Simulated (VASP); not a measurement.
Set up this calculation in VASP 6.6.1, as the native input.

```yaml
Task: single point
Functional: PBE
Potentials_or_basis: VASP PAW PBE potentials, release 64 (Y_sv, F, Cl)
Cutoff: 520 eV
k_mesh: 3 × 3 × 3
Occupations: fermi-dirac, width 0.01 eV
Spin: no spin polarisation
Dipole_correction: no
Further_INCAR_settings: LREAL = Auto; ALGO = Fast; EDIFF = 1e-06; NBANDS = 150
```

The structure of Y8ClF23 (a cell with a defect) lies in POSCAR:

```
Y8ClF23
1.0
    0.0000000000      6.8561960900      4.3553997500
    6.3881841300      0.0000000000      4.3553997500
    6.3881841300      6.8561960900      0.0000000000
Y F Cl
8 23 1
Direct
    0.5267870693      0.4103695657      0.2210295678
    0.0289704322      0.9081862028      0.7232129307
    0.8871423459      0.5190808001      0.3628576541
    0.4062893127      0.0311673096      0.8437106873
    0.5914025758      0.9773614655      0.1524089259
    0.0975910741      0.4711729673      0.6585974242
    0.9604817003      0.0667233637      0.2895182997
    0.4976977625      0.6194588277      0.7523022375
    0.3227074085      0.0376067737      0.1178256960
    0.8350130595      0.5660645266      0.6045000070
    0.5696603137      0.3324955191     -0.0045774096
    0.0541482171      0.8241191901      0.5115950597
    0.7430241320      0.3506661153      0.3205305160
    0.2625399958      0.8696521138      0.7979479881
    0.3599155312      0.2587770110      0.5769382579
    0.8572651724      0.7575292576      0.0794783202
    0.6545805927      0.9321443208      0.5954194073
    0.9295297026      0.1590748067      0.8173966409
    0.4326033591      0.6560011502      0.3204702974
    0.5663474520      0.3512070579      0.6836525480
    0.0671389216      0.8317281877      0.1828610784
    0.3415846576      0.0764067747      0.4016742449
    0.8483257551      0.5696656772      0.9084153424
    0.1321743040      0.2281398781      0.9272925915
    0.6454999930      0.7555775931      0.4149869405
    0.7384049403      0.1398624670      0.1958517829
    0.2545774096      0.6475784232      0.6803396863
    0.9294694840      0.1642207633      0.5069758680
    0.4520520119      0.6801400977      0.9874600042
    0.1705216798      0.4442727502      0.3927348276
    0.6730617421      0.9456308001      0.8900844688
    0.1634918918      0.4179182426      0.0865081082
```

These files were run (other wordings do the same):

INCAR

```
SYSTEM = Y8ClF23
ALGO = Fast
EDIFF = 1E-6
ENCUT = 520
GGA = PE
ISIF = 2
ISMEAR = -1
LASPH = .TRUE.
LCHARG = .FALSE.
LREAL = Auto
LWAVE = .FALSE.
NBANDS = 150
NELM = 100
PREC = Accurate
SIGMA = 0.01
```

KPOINTS

```
k-points
0
G
  3 3 3
  0 0 0
```

Potentials or basis: VASP PAW PBE potentials, release 64 (Y_sv, F, Cl).

Launch:

```console
$ cat potpaw_PBE.64/Y_sv/POTCAR potpaw_PBE.64/F/POTCAR potpaw_PBE.64/Cl/POTCAR > POTCAR
$ mpirun -np 1 vasp_std > vasp.out
```

It gave:

```yaml
Pressure: 8.3 GPa
Largest_force: 0.035 eV/Å
Band_gap_on_the_k_mesh: 6.57 eV, indirect (least direct gap 6.59 eV)
```

Run time: 32 min on 1 thread of Intel(R) Xeon(R) Platinum 8488C (Sapphire Rapids), with other jobs on the host, peak memory 0.77 GiB.
